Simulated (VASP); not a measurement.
SrMg2:

```
CELL_PARAMETERS angstrom
4.00159 0.00000 0.00000
-2.00080 3.46548 0.00000
0.00000 0.00000 15.09502
ATOMIC_POSITIONS crystal
Sr 0.66667 0.33333 0.38425
Sr 0.33333 0.66667 0.61575
Mg 0.66667 0.33333 0.06557
Mg 0.33333 0.66667 0.20254
Mg 0.66667 0.33333 0.79746
Mg 0.33333 0.66667 0.93443
```

The cell comes from a database or a generator and needn't be the stable form of this composition.

```yaml
Program: VASP 6.6.1
Task: single point
Functional: PBE
Potentials_or_basis: VASP PAW PBE potentials, release 64 (Sr_sv, Mg)
Cutoff: 520 eV
k_mesh: 8 × 8 × 2
Occupations: fermi-dirac, width 0.05 eV
Spin: no spin polarisation
```

On this cell: pressure 0.1 GPa; largest force 0.103 eV/Å; band gap on the k mesh none (metal or under the smearing width).

The same run follows on a disturbed copy (atoms moved at random, drawn with an rms of 0.05 Å):

```
CELL_PARAMETERS angstrom
4.00159 0.00000 0.00000
-2.00080 3.46548 0.00000
0.00000 0.00000 15.09502
ATOMIC_POSITIONS crystal
Sr 0.65070 0.32294 0.38102
Sr 0.33060 0.66859 0.61443
Mg 0.67023 0.33294 0.06742
Mg 0.33144 0.67202 0.20442
Mg 0.66314 0.34157 0.79766
Mg 0.33649 0.66991 0.93449
```

Task: What does the disturbed cell give?

Result: The energy (extrapolated to zero smearing) moves by +0.2 meV/atom; pressure 0.1 GPa; largest force 0.109 eV/Å; band gap on the k mesh none (metal or under the smearing width).

Forces in eV/Å, atoms in the order of the input:
```
Sr   0.018  0.038  0.025
Sr  -0.011  0.003  0.109
Mg  -0.034  0.025  0.019
Mg   0.012 -0.044 -0.065
Mg   0.037 -0.024 -0.081
Mg  -0.022  0.003 -0.008
```

Stress tensor (GPa, compression positive):
```
-0.49 -0.04  0.01
-0.04 -0.36  0.05
 0.01  0.05  1.11
```

Cost: of two timed runs behind this (PBE single point; inputs of 6 atoms), the shorter took 2.3 min of wall time and the longer 6.3 min, on one MPI rank of Intel Xeon Platinum 8259CL (Skylake/Cascade Lake). Launch command: `mpirun -np 1 vasp_std > vasp.out`. The hosts were shared with other jobs, which can slow a run.
